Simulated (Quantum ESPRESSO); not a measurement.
TiPd:

```xyz
2
Lattice="3.1800 0.0000 0.0000 0.0000 3.1800 0.0000 0.0000 0.0000 3.1800" Properties=species:S:1:pos:R:3 pbc="T T T"
Pd    0.0000    0.0000    0.0000
Ti    1.5900    1.5900    1.5900
```

- Program: Quantum ESPRESSO 7.5
- Task: phonons
- Functional: PBE
- Potentials or basis: GBRV 1.5 PBE
- Cutoff: 612 eV
- Density cutoff: 4898 eV
- k mesh: 7 × 7 × 7
- Occupations: cold, width 0.2 eV
- Spin: no spin polarisation
- Mixing beta: 0.5
- Most SCF iterations: 120
- SCF threshold: 4e-10 Ry

Task: Which optical modes does the crystal have at the zone centre, and which show in infrared and Raman spectra?

Result: The optical modes are T1u. Infrared active: T1u. None is Raman active.

Optical modes at Γ, degenerate ones joined:
| cm⁻¹ | components | symmetry | active in |
| --- | --- | --- | --- |
| 162 | 3 | T1u | IR |

Caveat: the mesh is thin for the phonons of a metal.

Timing: the PBE phonon run behind this took 2.4 min of wall time on one thread of Arm Neoverse V1. The host was shared with other jobs, which can slow a run.
